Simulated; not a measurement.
Write the native input for the program that does the following.

* Task: single point
* Functional: HSE06 form with a typed share of exact exchange
* Potentials or basis: built-in PAW
* Cutoff: 420 eV (not typed: the program's choice for these potentials)
* k mesh: 5 × 5 × 4
* Occupations: fermi-dirac, width 0.05 eV
* Spin: no spin polarisation
* Screening (1/Å): 0.2
* Share of exact exchange: 0.2

Crystal: TiO.

```
Ti O
1.0
     3.03100    0.00000    0.00000
    -1.51550    2.62492    0.00000
     0.00000    0.00000    3.23770
Ti O
1 1
Cartesian
  1.4952 0.7583 0.2202
  0.0203 0.1167 1.3987
```

The cell isn't the ideal one: all Ti atoms moved 0.5 Å in one direction.

These files were run (other wordings do the same):

input

```
crystal:
  lattice:
    - [3.0309987, 0.0, 0.0]
    - [-1.51549935, 2.62492187, 0.0]
    - [0.0, 0.0, 3.2377]
  atoms:
    - { symbol: Ti, position: [0.63774491, 0.28888525, 0.06800234] }
    - { symbol: O, position: [0.02892175, 0.04444808, 0.43199766] }
hamiltonian:
  xc: { exchange: pbe, correlation: pbe, exx: { coeff: 0.2, omega: 0.2 } }
  pseudopotentials: { kind: paw }
kpoints:
  mp_grid: { grid: [5, 5, 4] }
scf:
  occupations: { method: fermi_dirac, width: 0.05 }
output:
  forces: true
  stress: true
  eigenvalues: true
```

Results of the run:

* Pressure: -23.5 GPa
* Largest force: 1.425 eV/Å
* Band gap on the k mesh: 0.29 eV, indirect (least direct gap 0.59 eV)

Caveat: the k mesh is coarse (spacing up to 0.49 Å⁻¹), so the values aren't converged, least of all with exact exchange; odd divisions of the mesh miss points on the zone boundary, where band edges often lie, so the gap on the mesh can be too wide; the pressure holds a Pulay correction of +0.4 GPa for the finite cutoff; the PAW data sets come from PBE, with cores solved anew for the run's functional, which leaves a small shift of forces and pressure; forces of over 1 eV/Å show positions far from the minimum, so gaps and moduli don't describe the material at rest; the thresholds are loose for stress.

Wall time 20 s on 1 × NVIDIA H100 80GB HBM3 with 2 threads of AMD EPYC 7R13 Processor (Zen 3) (shared host), peak memory 1.6 GiB.
